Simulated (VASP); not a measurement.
# Al2O3 (R-3) in VASP: notebook, part 2 of 2

VASP 6.6.1.

## (3) Relaxation of cell and atoms, revPBE+D3(BJ)

The input, INCAR:

```
  PREC = Accurate
  ENCUT = 600
  EDIFF = 1E-7
  ISMEAR = -1
  SIGMA = 0.05
  LREAL = F
  LASPH = T
  NELM = 100
  ALGO = Normal
  ISIF = 3
  LWAVE = F
  LCHARG = F
  GGA = RE
  IVDW = 12
  IBRION = 2
  NSW = 40
  EDIFFG = -0.01
```

The input, KPOINTS:

```
Automatic mesh
0
Gamma
  5 5 5
```

The input, POSCAR:

```
Al2O3
1.0
    2.3988000139      1.3849478338      4.4627087000
   -2.3988000139      1.3849478338      4.4627087000
    0.0000000000     -2.7698956675      4.4627087000
Al O
4 6
Direct
    0.6931981500      0.6931981500      0.6931981500
    0.3068018500      0.3068018500      0.3068018500
    0.5000000000      0.5000000000      0.5000000000
    0.0000000000      0.0000000000      0.0000000000
    0.1079725200      0.3960377100      0.7203614700
    0.2796385300      0.8920274800      0.6039622900
    0.6039622900      0.2796385300      0.8920274800
    0.3960377100      0.7203614700      0.1079725200
    0.7203614700      0.1079725200      0.3960377100
    0.8920274800      0.6039622900      0.2796385300
```

Potentials or basis: VASP PAW PBE potentials, release 64 (Al, O).

Launch:

```bash
> cat potpaw_PBE.64/Al/POTCAR potpaw_PBE.64/O/POTCAR > POTCAR
> mpirun -np 1 vasp_std > vasp.out
```

Run time: 4.9 min. Hardware: 1 thread of AMD EPYC 9R45 (Zen 5), shared host; peak memory 0.28 GiB.

It converged, with:

| Quantity | Value |
| --- | --- |
| Free energy | -75.2677 eV |
| Relaxed volume | 8.95 Å³/atom |
| Relaxed cell | a = 5.254 Å, b = 5.254 Å, c = 5.254 Å, α = 54.53°, β = 54.53°, γ = 54.53° |
| Space group after relaxing (to 0.05 Å) | R-3 (No. 148) |
| Energy gained by relaxing | 2.1 meV/atom |
| Ionic steps | 9 |
| Pressure after relaxing | 0.1 GPa |
| Largest force after relaxing | 0.006 eV/Å |
| Band gap on the k mesh | 6.04 eV, direct |
| Dispersion energy per atom | -0.440 eV |

Forces in eV/Å, atoms in the order of the input:
```
Al   0.000  0.000  0.001
Al   0.000  0.000 -0.001
Al   0.000  0.000  0.000
Al   0.000  0.000  0.000
O    0.004  0.000  0.005
O    0.002 -0.003 -0.005
O    0.002  0.003 -0.005
O   -0.002 -0.003  0.005
O   -0.002  0.003  0.005
O   -0.004  0.000 -0.005
```

Stress tensor (GPa, compression positive):
```
0.01 0.00 0.00
0.00 0.01 0.00
0.00 0.00 0.13
```

The path:
```tsv
step	energy change (eV)	largest force (eV/Å)	pressure (GPa)	volume (Å³)
1	0.0000	0.3400	2.63	88.96
2	-0.0046	0.1908	-3.27	90.85
3	-0.0173	0.0871	-0.59	89.96
4	-0.0202	0.0563	-0.22	89.69
5	-0.0206	0.0400	0.00	89.55
6	-0.0206	0.0385	0.01	89.53
7	-0.0210	0.0287	0.01	89.50
8	-0.0210	0.0232	0.00	89.49
9	-0.0211	0.0060	0.05	89.48
```

Final structure:
```
Al O
1.0
     2.40692    1.38963    4.45872
    -2.40692    1.38963    4.45872
     0.00000   -2.77927    4.45872
Al O
4 6
Direct
  0.69427 0.69427 0.69427
  0.30573 0.30573 0.30573
  0.50000 0.50000 0.50000
  0.00000 0.00000 0.00000
  0.10777 0.39642 0.72317
  0.27683 0.89223 0.60358
  0.60358 0.27683 0.89223
  0.39642 0.72317 0.10777
  0.72317 0.10777 0.39642
  0.89223 0.60358 0.27683
```

Levels at points of the mesh, in eV from the valence-band top:
```csv
k point,band 22,band 23,band 24,band 25,band 26,band 27
"(0.00, 0.00, 0.00)",-0.02,-0.02,0.00,6.04,9.01,10.96
```

Caveat: the PAW data sets were made with another functional, which shifts forces and pressure a little. Expect the measured gap to be larger: semilocal functionals such as revPBE lack the derivative discontinuity.

## (4) Relaxation of cell and atoms, revPBE+D4

Changes to INCAR since step 3:

```diff
@@ -13,3 +13,3 @@
   GGA = RE
-  IVDW = 12
+  IVDW = 13
   IBRION = 2
```

KPOINTS is that of step 3.

POSCAR is that of step 3.

Potentials or basis: VASP PAW PBE potentials, release 64 (Al, O).

Launch:

```bash
> cat potpaw_PBE.64/Al/POTCAR potpaw_PBE.64/O/POTCAR > POTCAR
> mpirun -np 1 vasp_std > vasp.out
```

OUTCAR:

```text
PREC = Accurate
   ENCUT = 600
   EDIFF = 1E-7
   ISMEAR = -1
   LREAL = F
   LASPH = T
   NELM = 100
   ISIF = 3
   GGA = RE
   IVDW = 13
   IBRION = 2
   NSW = 40
   EDIFFG = -0.01

 ion  position               nearest neighbor table
   1  0.693  0.693  0.693-   5 1.83   8 1.83   9 1.83  10 2.00   6 2.00   7 2.00   3 2.59   4 2.79
                             4 2.79   4 2.79   2 2.86   2 2.86   2 2.86   3 3.35   3 3.35   3 3.35
   2  0.307  0.307  0.307-  10 1.83   7 1.83   6 1.83   5 2.00   9 2.00   8 2.00   3 2.59   4 2.79
                             4 2.79   4 2.79   1 2.86   1 2.86   1 2.86   3 3.35   3 3.35   3 3.35
   3  0.500  0.500  0.500-   7 1.92   8 1.92   6 1.92   9 1.92   5 1.92  10 1.92   1 2.59   2 2.59
                             2 3.35   1 3.35   2 3.35   2 3.35   1 3.35   1 3.35
   4  0.000  0.000  0.000-   7 1.91   8 1.91   6 1.91   9 1.91   5 1.91  10 1.91   1 2.79   1 2.79
                             2 2.79   2 2.79   1 2.79   2 2.79
   5  0.108  0.396  0.720-   1 1.83   4 1.91   3 1.92   2 2.00
   6  0.280  0.892  0.604-   2 1.83   4 1.91   3 1.92   1 2.00
   7  0.604  0.280  0.892-   2 1.83   4 1.91   3 1.92   1 2.00
[... 207 lines left out ...]

  DFT-D4 for vdW energy calculation

  Edisp (eV):   -5.09626
[... 375 lines left out ...]
--------------------------------------- Ionic step        9  -------------------------------------------

 number of electron      48.0000001 magnetization

 Free energy of the ion-electron system (eV)
  ---------------------------------------------------
  ext. energy  EPLUGINS =         0.00000000
  ---------------------------------------------------
  free energy    TOTEN  =       -70.83715896 eV

  energy without entropy =      -70.83715896  energy(sigma->0) =      -70.83715896

 E-fermi :   6.7017     XC(G=0): -11.2008

 val. band max:        5.5878321003   @ k =   0.0000   0.0000   0.0000
 cond. band min:      11.6832339520   @ k =   0.0000   0.0000   0.0000
 fundamental gap:      6.0954018517
 Fermi energy:         6.7017281721

 k-point     1 :       0.0000    0.0000    0.0000
  band No.  band energies     occupation
      1     -13.6494      2.00000
      2     -11.3065      2.00000
      3     -10.9928      2.00000
      4     -10.9928      2.00000
      5     -10.9576      2.00000
      6     -10.9576      2.00000
[... 789 lines left out ...]
  FREE ENERGIE OF THE ION-ELECTRON SYSTEM (eV)
  ---------------------------------------------------
  free  energy   TOTEN  =       -75.9401051387 eV

  energy  without entropy=      -75.9401051386  energy(sigma->0) =      -75.94010514

 reached required accuracy - stopping structural energy minimisation
```

It took 5.4 min on 1 thread of AMD EPYC 9R45 (Zen 5), shared host; peak memory 0.25 GiB.

Results:

```
Free energy                            : -75.9401 eV
Relaxed volume                         : 8.89 Å³/atom
Relaxed cell                           : a = 5.241 Å, b = 5.241 Å, c = 5.241 Å, α = 54.57°, β = 54.57°, γ = 54.57°
Space group after relaxing (to 0.05 Å) : R-3 (No. 148)
Energy gained by relaxing              : 1.9 meV/atom
Ionic steps                            : 9
Pressure after relaxing                : 0.1 GPa
Largest force after relaxing           : 0.008 eV/Å
Band gap on the k mesh                 : 6.10 eV, direct
Dispersion energy per atom             : -0.510 eV
```

Forces in eV/Å, atoms in the order of the input:
```
Al   0.000  0.000 -0.003
Al   0.000  0.000  0.003
Al   0.000  0.000  0.000
Al   0.000  0.000  0.000
O    0.005 -0.003  0.005
O   -0.001 -0.006 -0.005
O    0.005  0.002 -0.005
O   -0.005 -0.002  0.005
O    0.001  0.006  0.005
O   -0.005  0.003 -0.005
```

The path:
```
step  energy change (eV)  largest force (eV/Å)  pressure (GPa)  volume (Å³)
   1              0.0000                0.3213            1.36        88.96
   2             -0.0094                0.1218           -2.26        89.94
   3             -0.0129                0.1172           -1.03        89.60
   4             -0.0177                0.0722           -0.16        89.09
   5             -0.0179                0.0591            0.11        88.94
   6             -0.0186                0.0393            0.01        88.95
   7             -0.0187                0.0164           -0.10        88.96
   8             -0.0187                0.0230           -0.07        88.96
   9             -0.0188                0.0076            0.11        88.90
```

Final structure:
```
Al O
1.0
     2.40255    1.38711    4.44618
    -2.40255    1.38711    4.44618
     0.00000   -2.77423    4.44618
Al O
4 6
Direct
  0.69474 0.69474 0.69474
  0.30526 0.30526 0.30526
  0.50000 0.50000 0.50000
  0.00000 0.00000 0.00000
  0.10783 0.39636 0.72350
  0.27650 0.89217 0.60364
  0.60364 0.27650 0.89217
  0.39636 0.72350 0.10783
  0.72350 0.10783 0.39636
  0.89217 0.60364 0.27650
```

Caveat: the PAW data sets were made with another functional, which shifts forces and pressure a little. Expect the measured gap to be larger: semilocal functionals such as revPBE lack the derivative discontinuity.

## (5) Relaxation of cell and atoms, revPBE+dDsC

Changes to INCAR since step 4:

```diff
@@ -13,3 +13,3 @@
   GGA = RE
-  IVDW = 13
+  IVDW = 4
   IBRION = 2
```

KPOINTS is that of step 4.

POSCAR is that of step 4.

Launch:

```bash
> cat potpaw_PBE.64/Al/POTCAR potpaw_PBE.64/O/POTCAR > POTCAR
> mpirun -np 1 vasp_std > vasp.out
```

Wall time 4.8 min (1 thread of AMD EPYC 9R45 (Zen 5), shared host); peak memory 0.26 GiB.

It converged, with:

- Free energy: -75.0125 eV
- Relaxed volume: 8.91 Å³/atom
- Relaxed cell: a = 5.258 Å, b = 5.258 Å, c = 5.258 Å, α = 54.30°, β = 54.30°, γ = 54.30°
- Space group after relaxing (to 0.05 Å): R-3 (No. 148)
- Energy gained by relaxing: 1.2 meV/atom
- Ionic steps: 7
- Pressure after relaxing: 0.0 GPa
- Largest force after relaxing: 0.005 eV/Å
- Band gap on the k mesh: 6.14 eV, indirect (least direct gap 6.15 eV)
- Hirshfeld charges: Al +0.59, +0.65, +0.58; O -0.40 e
- Dispersion energy per atom: -0.417 eV

Forces in eV/Å, atoms in the order of the input:
```
Al   0.000  0.000  0.000
Al   0.000  0.000  0.000
Al   0.000  0.000  0.000
Al   0.000  0.000  0.000
O    0.000  0.003  0.004
O    0.002  0.002 -0.004
O   -0.003  0.001 -0.004
O    0.003 -0.001  0.004
O   -0.002 -0.002  0.004
O    0.000 -0.003 -0.004
```

Step by step:
```
step  energy change (eV)  largest force (eV/Å)  pressure (GPa)  volume (Å³)
   1              0.0000                0.1905            1.00        88.96
   2             -0.0272                0.1162           -1.49        89.67
   3             -0.0261                0.0959           -1.32        89.62
   4             -0.0189                0.0411           -0.39        89.35
   5             -0.0121                0.0116           -0.02        89.15
   6             -0.0115                0.0102            0.01        89.13
   7             -0.0116                0.0047            0.01        89.13
```

Final structure:
```yaml
crystal:
  lattice:
    - [2.39953, 1.38537, 4.46889]
    - [-2.39953, 1.38537, 4.46889]
    - [0.00000, -2.77074, 4.46889]
  atoms:
    - { symbol: Al, position: [0.69301, 0.69301, 0.69301] }
    - { symbol: Al, position: [0.30699, 0.30699, 0.30699] }
    - { symbol: Al, position: [0.50000, 0.50000, 0.50000] }
    - { symbol: Al, position: [0.00000, 0.00000, 0.00000] }
    - { symbol: O, position: [0.10822, 0.39581, 0.72173] }
    - { symbol: O, position: [0.27827, 0.89178, 0.60419] }
    - { symbol: O, position: [0.60419, 0.27827, 0.89178] }
    - { symbol: O, position: [0.39581, 0.72173, 0.10822] }
    - { symbol: O, position: [0.72173, 0.10822, 0.39581] }
    - { symbol: O, position: [0.89178, 0.60419, 0.27827] }
```

Levels at points of the mesh, in eV from the valence-band top:
```
           k point  band 21  band 22  band 23  band 24  band 25  band 26  band 27  band 28
(0.00, 0.00, 0.00)    -0.75    -0.04    -0.01    -0.01     6.14     9.08    11.02    11.75
```

Caveat: the PAW data sets were made with another functional, which shifts forces and pressure a little; an odd mesh through Γ misses points on the zone boundary, where band edges often lie. A hybrid or GW would open this gap; revPBE tends to underestimate it.

## (6) Summary

```csv
level,gap on the mesh (eV),pressure (GPa),relaxed volume (Å³/atom),largest force (eV/Å)
revPBE+D3,5.96,0.0,9.03,0.01
revPBE+D3(BJ),6.04,0.1,8.95,0.01
revPBE+D4,6.10,0.1,8.89,0.01
revPBE+dDsC,6.14,0.0,8.91,-
```

Alike in all rows: task relaxation of cell and atoms; potentials or basis VASP PAW PBE potentials, release 64 (Al, O); no spin polarisation; cell relaxed; k mesh 5 × 5 × 5; cutoff (eV) 600; smearing fermi-dirac 0.05 eV.

Caveats: the PAW data sets were made with another functional, which shifts forces and pressure a little; an odd mesh through Γ misses points on the zone boundary, where band edges often lie (some runs).

Total energies depend on the potentials used, so only differences within one code and one set of settings carry meaning.
